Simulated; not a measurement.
Crystal: InGaP2.

```xyz
4
Lattice="2.0274 1.1705 6.6343 -2.0274 1.1705 6.6343 0.0000 -2.3410 6.6343" Properties=species:S:1:pos:R:3 pbc="T T T"
In   -0.0198    0.0153    9.9334
Ga   -0.0021    0.1003   19.8656
P     0.0382    0.0231    7.4471
P    -0.0187    0.0197   17.5376
```

The cell comes from a database or a generator and needn't be the stable form of this composition.

The cell isn't the ideal one: atoms moved at random, drawn with an rms of 0.05 Å.

Below is the output of the program for this cell. Logs are shortened: lines on timing, memory, paths and dates and some standing lists are left out, and cuts for length are marked.

```text
Warning: RAYON_NUM_THREADS=2 ignored (pool sized by the plan → 2); use --threads N
In: projections on atomic orbitals take those of the free atom 1s2 2s2 2p6 3s2 3p6 3d10 4s2 4p6 4d10 5s2 5p1, of charge +0.00 (hamiltonian.pseudopotentials.projection_atoms)
Ga: projections on atomic orbitals take those of the free atom 1s2 2s2 2p6 3s2 3p6 3d10 4s2 4p1, of charge +0.00 (hamiltonian.pseudopotentials.projection_atoms)
P: projections on atomic orbitals take those of the free atom 1s2 2s2 2p6 3s2 3p3, of charge +0.00 (hamiltonian.pseudopotentials.projection_atoms)
LAPW: plane waves up to 8.696 Å⁻¹, error target 1.0e-3 eV per atom; small_component_spin mean_spin; P in spheres of 1.048 Å, 13 of its electrons in bands, Dirac shells []; Ga in spheres of 1.281 Å, 21 of its electrons in bands, Dirac shells []; In in spheres of 1.338 Å, 21 of its electrons in bands, Dirac shells [] (how accurate: hamiltonian.pseudopotentials.lapw.basis_error, Limitations)
Engine: dft, aarch64-unknown-linux-gnu
Pseudopotentials: kind: all_electron
Pseudopotential: In, LAPW, valence charge 21, lapw/all_electron/scalar/gaussian/In, Koelling and Harmon's equation, gaussian nucleus
Pseudopotential: Ga, LAPW, valence charge 21, lapw/all_electron/scalar/gaussian/Ga, Koelling and Harmon's equation, gaussian nucleus
Pseudopotential: P, LAPW, valence charge 13, lapw/all_electron/scalar/gaussian/P, Koelling and Harmon's equation, gaussian nucleus
Functional definition: PBEsol
  exchange = pbesol_x
  correlation = pbesol_c
Crystal: 4 atoms, lattice volume = 94.462 Å³
Basis set: ecut = 288.1164272424946 eV, 1075 PW (Γ), FFT grids on a1−a3, a2−a3, a3, exchange–correlation at level 2
[... 35 lines left out ...]
  E_electrostatic = -464329.826109  (all electrons and nuclei)
  E_smearing   = -0.000040  (= −TS)
  E_closure    = 0.000000  (closes the sum)
  E_atoms      = -231402.509486  (free atoms, spherical and without spin; not in F)
  Σ components = -231421.283439   (vs F -231421.283439, Δ=0.00e0)
  Basis errors (estimates in eV, not in F): energy 4.5e-4 per atom: plane waves 4.1e-4 (2.4e-4 summed), levels above the bands 1.4e-49, relativity 1.6e-8, radial functions 4.1e-5, core shells 5.0e-7; eigenvalues (radial functions only) 1.1e-6; not estimated: angular momenta, meshes, grids; target (lapw.basis_error) 1.0e-3; muffin-tin radii P 1.048 Å, Ga 1.281 Å, In 1.338 Å
--- Forces (eV/Å), atoms counted from 1 ---
  atom   1  In     0.01114717     0.01740005     0.53656127
  atom   2  Ga     0.17739710    -0.46577127     0.66240999
  atom   3  P     -0.20816866     0.44625316    -0.95570415
  atom   4  P      0.01962114     0.00212235    -0.24328760
  max |Σ_I F_I| component: 2.05e-5 eV/Å
--- Stress (GPa, compression-positive) ---
       -3.343285       0.072660      -0.146190
        0.072660      -2.964959       0.246624
       -0.146190       0.246624      -0.412697
  P = ⅓ Tr σ = -2.2403 GPa (-22.403 kbar)
--- Band table (eV; the first three rows and the last of 260) ---
  k-point 0: bands = ["-159.2707", "-159.0100", "-134.8157", "-110.0170", "-110.0141", "-110.0080", "-109.7562", "-109.7426", "-109.7408", "-106.5571", "-85.7317", "-85.7164", "-85.7052", "-65.0898", "-65.0860", "-65.0795", "-6.3749", "-6.3114", "-6.3025", "-6.2562", "-6.2527", "-5.9973", "-5.8949", "-5.8930", "-5.7634", "-5.7598", "-3.5260", "-1.6618", "1.9086", "7.0508", "7.3174", "7.9284", "8.2936", "8.3911", "8.8340", "9.8665", "11.9018", "12.1113", "12.2419", "12.9935", "13.1621"]
  k-point 1: bands = ["-159.2707", "-159.0100", "-134.8157", "-110.0170", "-110.0141", "-110.0080", "-109.7562", "-109.7426", "-109.7408", "-106.5571", "-85.7317", "-85.7164", "-85.7052", "-65.0898", "-65.0860", "-65.0795", "-6.3733", "-6.3171", "-6.2990", "-6.2561", "-6.2539", "-5.9929", "-5.9048", "-5.8853", "-5.7689", "-5.7583", "-3.3601", "-1.5564", "2.0071", "6.0783", "6.9365", "7.1273", "7.6969", "8.0388", "9.9646", "10.6917", "11.8027", "12.3954", "12.6705", "12.8651", "13.4473"]
  k-point 2: bands = ["-159.2707", "-159.0100", "-134.8157", "-110.0170", "-110.0141", "-110.0080", "-109.7562", "-109.7426", "-109.7408", "-106.5571", "-85.7317", "-85.7164", "-85.7052", "-65.0899", "-65.0860", "-65.0795", "-6.3704", "-6.3299", "-6.2916", "-6.2587", "-6.2525", "-5.9978", "-5.9167", "-5.8650", "-5.7810", "-5.7517", "-2.8874", "-1.2963", "2.1914", "4.8170", "5.2946", "6.7652", "7.0157", "7.3905", "10.6723", "11.1657", "11.6641", "13.2193", "13.3547", "13.5986", "14.4454"]
  k-point 259: bands = ["-159.2707", "-159.0100", "-134.8157", "-110.0170", "-110.0141", "-110.0080", "-109.7562", "-109.7426", "-109.7408", "-106.5571", "-85.7317", "-85.7164", "-85.7052", "-65.0898", "-65.0860", "-65.0795", "-6.3721", "-6.3106", "-6.3015", "-6.2555", "-6.2520", "-6.0023", "-5.8963", "-5.8945", "-5.7639", "-5.7602", "-2.8984", "-2.7450", "4.2274", "4.5104", "7.2999", "7.6915", "7.8301", "7.8549", "9.6162", "10.5075", "12.4023", "12.8423", "13.1320", "13.2463", "13.3060"]
--- Löwdin populations: 4 sites ---
  site symbol       q [e]
     0     In     48.7550
     1     Ga     30.9004
     2      P     15.0953
     3      P     15.1672
  spilling = 0.000746 (of n_electrons = 110.000000)
```

Task: What input gives this log?

Result: Single point with PBEsol, no spin polarisation. The files as run (others can give the same):

input.yaml
```yaml
crystal:
  lattice:
    - [2.0273717651, 1.1705036343, 6.6343427726]
    - [-2.0273717651, 1.1705036343, 6.6343427726]
    - [0.0, -2.3410072687, 6.6343427726]
  atoms:
    - { symbol: In, position: [0.496378, 0.506156, 0.494738] }
    - { symbol: Ga, position: [1.011894, 1.012916, 0.969553] }
    - { symbol: P, position: [0.386869, 0.368044, 0.367597] }
    - { symbol: P, position: [0.879342, 0.888567, 0.87555] }
kpoints:
  mp_grid: { grid: [8, 8, 8] }
scf:
  occupations: { method: fermi_dirac, width: 0.05 }
hamiltonian:
  xc: pbesol
  pseudopotentials: { kind: all_electron, lapw: { basis_error: 0.001 } }
output:
  forces: true
  stress: true
  eigenvalues: true
  populations: true
```

Potentials or basis: all-electron LAPW, scalar-relativistic.
The run is started by
```sh
$ dft run input.yaml --threads 2 --pin off --max-ram 8192MiB --backend cpu --events-out ev --progress --plain --runs-dir out
```

Caveat: spin-orbit coupling is left out, which moves the levels of the heavy elements.

Run time: the PBEsol single point behind this (4 atoms in its input) took 3.2 min of wall time on 2 threads of Arm Neoverse V2, with a peak memory of 1.7 GiB. The host was shared with other jobs. The program was a development build.
